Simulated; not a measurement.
# Li₆PS₅Cl — coordination and 33S quadrupole coupling

Cell: a Materials Project structure (computed, not necessarily an observed phase), atoms as given.

Space group F-43m (No. 216); a = 10.2795 Å.

```csv
site,Wyckoff,site symmetry,x,y,z
Li,24g,2.mm,0.7500,0.2500,0.9769
P,4b,-43m,0.5000,0.5000,0.5000
S8,16e,.3m,0.6155,0.6155,0.6155
S12,4c,-43m,0.7500,0.2500,0.7500
Cl,4a,-43m,0.0000,0.0000,0.0000
```

One atom of each set is listed; the run and its k-mesh use a cell of 13 atoms with edges of 7.27, 7.27, 7.27 Å.

All values are calculated (DFT, r2SCAN, plane waves and PAW (field gradients read without the response of the frozen cores, which leaves them typically 4 to 6 % off), scalar-relativistic, 500 eV cutoff, Γ-centred 5×5×5 k-points, Fermi–Dirac smearing 0.02 eV), not measured.

Q(33S) = -69.40 mb.

(1) Rank these S sites by |C_Q|, smallest first.
A. S8: 1 P at 2.06 Å, 3 Li at 2.42 Å
B. S12: 6 Li at 2.33 Å

Answers

(1) B (0 MHz, η = –), A (33.8 MHz, η = 0.00).

An axis of threefold or higher order runs through S8, so V_zz lies along it and η is zero. S12 sits on a cubic site, where every gradient vanishes.

Run time: the run behind this (13 atoms in its input) took 15 s of wall time on one thread of AMD EPYC 9R14 (Zen 4), with a peak memory of 1.1 GiB. The command was `dft run input.yaml --threads 1 --pin off --max-ram 3072MiB --backend cpu --events-out ev --progress --plain --runs-dir out`. The host was shared, so the time is rough. The program was a development build.
